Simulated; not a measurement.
**CdSe (Cadmoselite): the effect of functional**

Crystal: CdSe (Cadmoselite).

```xyz
4
Lattice="4.3566 0.0000 0.0000 -2.1783 3.7729 0.0000 0.0000 0.0000 7.1124" Properties=species:S:1:pos:R:3 pbc="T T T"
Cd    2.1783    1.2576    3.5562
Cd    0.0000    2.5153    0.0000
Se    2.1783    1.2576    6.2945
Se    0.0000    2.5153    2.7383
```

The cell isn't the ideal one: volume scaled by 1.04.

Alike in all runs:

| Property | Result |
| --- | --- |
| Program | unnamed code |
| Task | single point |
| Potentials or basis | all-electron LAPW, scalar-relativistic |
| Cutoff | 249 eV (chosen from the basis error) |
| Basis error allowed | 0.002 eV/atom |
| k mesh | 7 × 7 × 4 |
| Occupations | fermi-dirac, width 0.05 eV |
| Spin | no spin polarisation |

```tsv
functional	gap on the mesh (eV)	pressure (GPa)	largest force (eV/Å)
LDA	0.35	-3.5	0.22
PBEsol	0.50	-1.7	0.23
r2SCAN	?	?	?
```

Task: What does the run with functional r2SCAN give?

Result: gap on the mesh 1.11 eV; pressure -0.5 GPa; largest force 0.24 eV/Å.

Wall times with 4 atoms in the input: r2SCAN single point, 33 s; PBEsol single point, 35 s; LDA single point, 37 s. They ran on 2 threads of AMD EPYC 7R43 (Zen 3). The times give a sense of scale, and aren't a controlled comparison. The hosts were shared with other jobs. The program was a development build.
